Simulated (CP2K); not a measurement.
Crystal: YZn.

```
CELL_PARAMETERS angstrom
3.56000 0.00000 0.00000
0.00000 3.56000 0.00000
0.00000 0.00000 3.56000
ATOMIC_POSITIONS crystal
Y 0.00000 0.00000 0.00000
Zn 0.50000 0.50000 0.50000
```

Base run:

* Program: CP2K 2026.2
* Functional: OLYP
* Potentials or basis: POTENTIAL_UZH Y GTH-PBE-q11, Zn GTH-PBE-q12; TZVP-MOLOPT-PBE-GTH basis
* Density cutoff: 9184 eV
* k mesh: 8 × 8 × 8
* Occupations: fermi-dirac, width 0.05 eV
* Spin: no spin polarisation

Its results: band gap on the k mesh none (metal or under the smearing width); pressure 1.9 GPa.

After a change of settings the same cell gave: band gap on the k mesh none (metal or under the smearing width); pressure -0.5 GPa. Which change was it?
A. functional from OLYP to TPSS
B. functional from OLYP to optB88-vdW
C. functional from OLYP to PW91
D. functional from OLYP to LDA

A.

Caveats: the potentials were made for another functional, which shifts forces and pressure; the basis of atomic orbitals isn't converged, which shifts pressures, moduli and gaps.

Runs at the PBE level aren't shown here.

Timing: 6 timed runs behind this (inputs of 2 atoms) took 95 s to 3.3 min of wall time each (median 97 s), on one thread of Arm Neoverse V2. Of these: LDA single point, 95 s; TPSS single point, 3.3 min. The times give a sense of scale, and aren't a controlled comparison. The hosts were shared with other jobs.
